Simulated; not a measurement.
The system is TiO.

```
CELL_PARAMETERS angstrom
4.66008 -2.06688 0.00000
4.66008 2.06688 0.00000
-1.75662 0.00000 5.57801
ATOMIC_POSITIONS crystal
Ti 0.00000 0.00000 0.50000
Ti 0.34176 0.34176 0.17815
Ti 0.65824 0.65824 0.82185
Ti 0.35549 0.35549 0.67183
Ti 0.64451 0.64451 0.32817
O 0.17428 0.17428 0.34665
O 0.82572 0.82572 0.65335
O 0.17674 0.17674 0.83084
O 0.82326 0.82326 0.16916
O 0.50000 0.50000 0.00000
```

The cell is a database's computed one.

| Item | Value |
| --- | --- |
| Program | unnamed code |
| Task | relaxation of cell and atoms |
| Functional | PBEsol |
| Potentials or basis | built-in PAW |
| Cutoff | 420 eV (not typed: the program's choice for these potentials) |
| k mesh | 7 × 7 × 5 |
| Occupations | fermi-dirac, width 0.05 eV |
| Spin | no spin polarisation |

At the start: volume 10.75 Å³/atom.

**Question.** How do energy, volume and symmetry change on relaxing?

**Answer.** It ends after 10 steps and the volume is 10.44 Å³/atom (-2.9 %); space group C2/m (No. 12, to 0.05 Å).

The path:
| step | energy change (eV) | largest force (eV/Å) | volume (Å³) |
| --- | --- | --- | --- |
| 1 | 0.0000 | 0.5380 | 107.45 |
| 2 | -0.0866 | 0.3490 | 105.52 |
| 3 | -0.1358 | 0.1098 | 104.34 |
| 4 | -0.1395 | 0.0672 | 104.32 |
| 5 | -0.1399 | 0.0095 | 104.44 |
| 6 | -0.1400 | 0.0080 | 104.44 |
| 7 | -0.1305 | 0.0080 | 104.44 |
| 8 | -0.1311 | 0.0102 | 104.31 |
| 9 | -0.1309 | 0.0012 | 104.36 |
| 10 | -0.1306 | 0.0012 | 104.36 |

Final structure:
```
Ti O
1.0
     4.60537   -2.06172    0.00833
     4.60537    2.06172    0.00833
    -1.72603    0.00000    5.49228
Ti O
5 5
Direct
  0.00000 0.00000 0.50000
  0.33486 0.33486 0.16922
  0.66514 0.66514 0.83078
  0.34784 0.34784 0.67624
  0.65216 0.65216 0.32376
  0.16927 0.16927 0.34178
  0.83073 0.83073 0.65822
  0.16922 0.16922 0.83174
  0.83078 0.83078 0.16826
  0.50000 0.50000 0.00000
```

Caveat: the plane-wave basis is chosen anew once the cell has moved, so the energies of steps on either side of that aren't comparable; the pressure holds a Pulay correction of +0.6 GPa for the finite cutoff; the PAW data sets come from PBE, with cores solved anew for the run's functional, which leaves a small shift of forces and pressure.

The PBEsol cell relaxation behind this (10 atoms in its input) took 93 s of wall time on 4 threads of Arm Neoverse V2, with a peak memory of 0.69 GiB. Command: `dft run input.yaml --threads 4 --pin off --max-ram 11264MiB --backend cpu --events-out ev --progress --plain --runs-dir out`. The host was shared with other jobs. The program was a development build.
